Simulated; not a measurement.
Ta: the effect of functional

The system is Ta.

```
Ta
1.0
     2.90037    0.00000    0.00000
    -1.45019    2.51180    0.00000
     0.00000    0.00000    5.16627
Ta
2
Direct
  0.33333 0.66667 0.25000
  0.66667 0.33333 0.75000
```

This isn't the form of Ta at room conditions, which is bcc.

Alike in all runs:

| Property | Result |
| --- | --- |
| Program | unnamed code |
| Task | band structure |
| Potentials or basis | all-electron LAPW, scalar-relativistic |
| Cutoff | 252 eV (chosen from the basis error) |
| Basis error allowed | 0.001 eV/atom |
| k mesh | 11 × 11 × 5 |
| Occupations | fermi-dirac, width 0.05 eV |
| Spin | no spin polarisation |

```tsv
functional	pressure (GPa)
PBEsol	-7.3
LDA	?
r2SCAN	-3.6
```

Task: What does the run with functional LDA give?

Result: Pressure -12.0 GPa.

Timing: 3 timed runs behind this (inputs of 2 atoms) took 25 to 28 s of wall time each, on one thread of Arm Neoverse V1. The hosts were shared with other jobs. The program was a development build.
